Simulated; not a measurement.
Wanted: the native input for a run.

* Task: relaxation of cell and atoms
* Functional: PBEsol
* Potentials or basis: built-in PAW
* Cutoff: 420 eV (not typed: the program's choice for these potentials)
* k mesh: 5 × 7 × 3
* Occupations: fermi-dirac, width 0.05 eV
* Spin: no spin polarisation

Crystal: ZrSe3.

```
Zr Se
1.0
     5.41090    0.00000    0.00000
     0.00000    3.74880    0.00000
    -1.22942    0.00000    9.36363
Zr Se
2 6
Direct
  0.71500 0.75000 0.34400
  0.28500 0.25000 0.65600
  0.11200 0.75000 0.83100
  0.88800 0.25000 0.16900
  0.54400 0.75000 0.82600
  0.45600 0.25000 0.17400
  0.23800 0.75000 0.44600
  0.76200 0.25000 0.55400
```

One way to write it, as run:

input.yaml

```yaml
crystal:
  lattice:
    - [5.4109, 0.0, 0.0]
    - [0.0, 3.7488, 0.0]
    - [-1.2294209091, 0.0, 9.3636349901]
  atoms:
    - { symbol: Zr, position: [0.715, 0.75, 0.344] }
    - { symbol: Zr, position: [0.285, 0.25, 0.656] }
    - { symbol: Se, position: [0.112, 0.75, 0.831] }
    - { symbol: Se, position: [0.888, 0.25, 0.169] }
    - { symbol: Se, position: [0.544, 0.75, 0.826] }
    - { symbol: Se, position: [0.456, 0.25, 0.174] }
    - { symbol: Se, position: [0.238, 0.75, 0.446] }
    - { symbol: Se, position: [0.762, 0.25, 0.554] }
hamiltonian:
  xc: pbesol
  pseudopotentials: { kind: paw }
kpoints:
  mp_grid: { grid: [5, 7, 3] }
scf:
  occupations: { method: fermi_dirac, width: 0.05 }
output:
  forces: true
  stress: true
  eigenvalues: true
relax:
  f_tol: 0.01
  max_steps: 40
  cell: { stress_tol: 0.05 }
```

Potentials or basis: built-in PAW.

The run is started by

```console
$ dft run input.yaml --threads 4 --pin off --max-ram 11264MiB --backend cpu --events-out ev --progress --plain --runs-dir out
```

Results of the run:

| Property | Result |
| --- | --- |
| Relaxed volume | 23.44 Å³/atom |
| Relaxed cell | a = 5.334 Å, b = 3.725 Å, c = 9.516 Å, α = 90.00°, β = 97.29°, γ = 90.00° |
| Space group after relaxing (to 0.05 Å) | P2_1/m (No. 11) |
| Energy gained by relaxing | 3.4 meV/atom |
| Ionic steps | 5 |
| Pressure after relaxing | 0.0 GPa |
| Largest force after relaxing | 0.006 eV/Å |
| Band gap on the k mesh | 0.31 eV, indirect (least direct gap 0.44 eV) |

Caveat: odd divisions of the mesh miss points on the zone boundary, where band edges often lie, so the gap on the mesh can be too wide; the plane-wave basis is chosen anew once the cell has moved, so the energies of steps on either side of that aren't comparable; this functional lacks dispersion, which binds the layers, so the pressure and a relaxed spacing across them are unreliable; the PAW data sets come from PBE, with cores solved anew for the run's functional, which leaves a small shift of forces and pressure.

Run time: 59 s on 4 threads of Arm Neoverse V1, with other jobs on the host, peak memory 0.82 GiB.
